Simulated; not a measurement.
**NiO2: tests of the settings**

One table from this session's results is given with a row withheld; the runs are named, their logs left out.

Method: DFT r2SCAN, scalar-relativistic, plane waves, PAW.

1 further run of the same task is left out (set aside as unsound or not needed). Runs told in other sessions of the task aren't counted.

### The structure to begin with

Symmetry: C2/m, No. 12, monoclinic system. Conventional cell: a = 4.875 Å, b = 2.814 Å, c = 4.802 Å, α = 90.00°, β = 109.55°, γ = 90.00°. Ni (site symmetry 2/m) is surrounded by 6 O at 1.92 to 1.95 Å. O (site symmetry m) is surrounded by 3 Ni at 1.92 to 1.95 Å.

Cell or atoms stand a little off a more symmetric structure (R-3m at a tolerance of 0.3 Å), so results at this geometry aren't those of that ideal crystal.

Structure file:

```
CELL_PARAMETERS angstrom
2.43770 -1.40705 0.00000
2.43770 1.40705 0.00000
-1.60732 0.00000 4.52531
ATOMIC_POSITIONS crystal
Ni 0.00000 0.00000 0.00000
O 0.73800 0.73800 0.23100
O 0.26200 0.26200 0.76900
```

Source of the structure: the Crystallography Open Database. It is taken as it stands there.

### The base input

File input.yaml:

```yaml
crystal:
  lattice:
    - [2.4377, -1.40705, 0.0]
    - [2.4377, 1.40705, 0.0]
    - [-1.60732, 0.0, 4.52531]
  atoms:
    - { symbol: Ni, position: [0.0, 0.0, 0.0] }
    - { symbol: O, position: [0.738, 0.738, 0.231] }
    - { symbol: O, position: [0.262, 0.262, 0.769] }
basis:
  ecutwfc: 500
kpoints:
  mp_grid: { grid: [12, 12, 6] }
hamiltonian:
  xc: r2scan
scf:
  occupations: { method: gaussian, width: 0.02 }
output:
  forces: true
  stress: true
  eigenvalues: true
  populations: true
```

It was run beforehand and gave: -2326.5355 eV/atom at zero smearing, pressure -18.41 GPa, largest force 2.226 eV/Å, gap on the mesh 1.15 eV, in 9 SCF cycles and 10 s.

The first run:

File input.yaml:

```yaml
crystal:
  lattice:
    - [2.4377, -1.40705, 0.0]
    - [2.4377, 1.40705, 0.0]
    - [-1.60732, 0.0, 4.52531]
  atoms:
    - { symbol: Ni, position: [0.0, 0.0, 0.0] }
    - { symbol: O, position: [0.738, 0.738, 0.231] }
    - { symbol: O, position: [0.262, 0.262, 0.769] }
basis:
  ecutwfc: 500
kpoints:
  mp_grid: { grid: [1, 1, 1] }
hamiltonian:
  xc: r2scan
scf:
  occupations: { method: gaussian, width: 0.02 }
output:
  forces: true
  stress: true
  eigenvalues: true
```

Started as:

```sh
$ dft run input.yaml --threads 1 --pin off --max-ram 2560MiB --backend cpu --events-out ev --progress --plain --runs-dir out
```

Among the steps run: K-point mesh set to 1×1×1; K-point mesh set to 4×4×2; K-point mesh set to 6×6×4; K-point mesh: 8×8×4; K-point mesh set to 10×10×6; K-point mesh: 12×12×8; K-point mesh set to 14×14×8; K-point mesh: 16×16×10.

One of the session's tables, all rows but one given; the rest of the session is left out.

It belongs to the step «The sweep of the k-point mesh side by side». 

| mesh | ΔE (meV/atom) | pressure (GPa) | largest change of a force component (eV/Å) | gap on the mesh (eV) |
| --- | --- | --- | --- | --- |
| 1×1×1 | 1818 | -3.32 | 1.928 | 2.146 |
| 4×4×2 | ? | ? | ? | ? |
| 6×6×4 | -0.05 | -18.42 | 0.005 | 1.273 |
| 8×8×4 | 0.02 | -18.41 | 0.000 | 1.166 |
| 10×10×6 | 0.00 | -18.41 | 0.000 | 1.190 |
| 12×12×6 | 0.00 | -18.41 | 0.000 | 1.147 |
| 12×12×8 | 0.00 | -18.41 | 0.000 | 1.147 |
| 14×14×8 | 0.00 | -18.41 | 0.000 | 1.151 |
| 16×16×10 | 0.00 | -18.41 | 0.000 | 1.153 |

Q: Estimate the row for 4×4×2 from the others.

As computed: ΔE (meV/atom): 6.18; pressure (GPa): -18.27; largest change of a force component (eV/Å): 0.046; gap on the mesh (eV): 1.252. In the column «ΔE (meV/atom)» it lies between 8×8×4 (0.02) and 1×1×1 (1818).

Limits of these values: The error changes sign along the series, since a k mesh isn't variational. The listed cell is far from this method's equilibrium (-18.4 GPa, forces up to 2.23 eV/Å), so its values are not those of the relaxed crystal.

Cost: 9 of the runs behind this (r2SCAN single point; inputs of 3 atoms) took 0.97 to 43 s of wall time each (median 6.5 s), on one thread of Intel Xeon 6975P-C (Granite Rapids) or Intel Xeon at 2.5 GHz (Skylake/Cascade Lake). The hosts were shared with other jobs. The program was a development build.
